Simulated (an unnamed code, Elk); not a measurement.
# Ga by two all-electron programs

```xyz
2
Lattice="1.3830 -4.0265 0.0000 1.3830 4.0265 0.0000 -0.1174 0.0000 3.3299" Properties=species:S:1:pos:R:3 pbc="T T T"
Ga    1.3536   -2.9716    0.8325
Ga    1.2949    2.9716    2.4974
```

Atoms are numbered in the order listed.

The cell is a measured one (Crystallography Open Database entry 9011089); the temperature and pressure of the measurement aren't taken into account, and nothing was relaxed.

Methods: DFT, PBE, all-electron LAPW, scalar-relativistic (unnamed code); DFT, PBE, all-electron APW+lo, Dirac cores, scalar-relativistic bands (Elk 11.2.3 with local patches).

For LAPW: a Γ-centred 14×14×11 k mesh, Fermi–Dirac smearing of 0.05 eV, basis error target 0.5 meV/atom, no spin polarisation. Elk uses a Γ-centred 13×13×10 k mesh, Fermi–Dirac smearing of 0.0816 eV, R·Kmax = 8 on the mean sphere radius, lmax = 10.

Levels are in eV from the Fermi level of each run, named by the unnamed code's filling and matched by band index.

Problem. Give the gap or its absence and band levels at some symmetry points as each program finds them.

Solution. Gap: none: bands cross the Fermi level, a metal.
| quantity | unnamed code | Elk | difference |
| --- | --- | --- | --- |
| third level below zero at V2 (-0.500, 0.000, 0.000) | -6.063 | -6.057 | +0.006 |
| highest filled level at V2 (-0.500, 0.000, 0.000) | -1.354 | -1.347 | +0.007 |
| third empty level at V2 (-0.500, 0.000, 0.000) | 6.582 | 6.598 | +0.016 |
| third level below zero at A (0.000, 0.000, 0.500) | -14.688 | -14.663 | +0.025 |
| highest filled level at A (0.000, 0.000, 0.500) | -7.791 | -7.784 | +0.007 |
| lowest empty level at A (0.000, 0.000, 0.500) | 1.686 | 1.691 | +0.005 |
| third empty level at A (0.000, 0.000, 0.500) | 2.439 | 2.446 | +0.007 |
| third level below zero at Γ (0.000, 0.000, 0.000) | -11.237 | -11.228 | +0.009 |
| highest filled level at Γ (0.000, 0.000, 0.000) | -1.631 | -1.622 | +0.009 |
| lowest empty level at Γ (0.000, 0.000, 0.000) | 1.623 | 1.626 | +0.003 |

Problem. How closely do the listed levels (all under 8 eV) agree, and where least?

Solution. On average within 9 meV; the largest difference is 25 meV, for the third level below zero at A (0.000, 0.000, 0.500). Mesh, smearing or basis can differ between the runs, so the differences give a measure of numerical error and don't rank the programs.

Wall-clock times with 2 atoms in the input: unnamed code, 2.9 min on one thread (processor not recorded). Some hosts were shared with other jobs. The unnamed code was a development build.
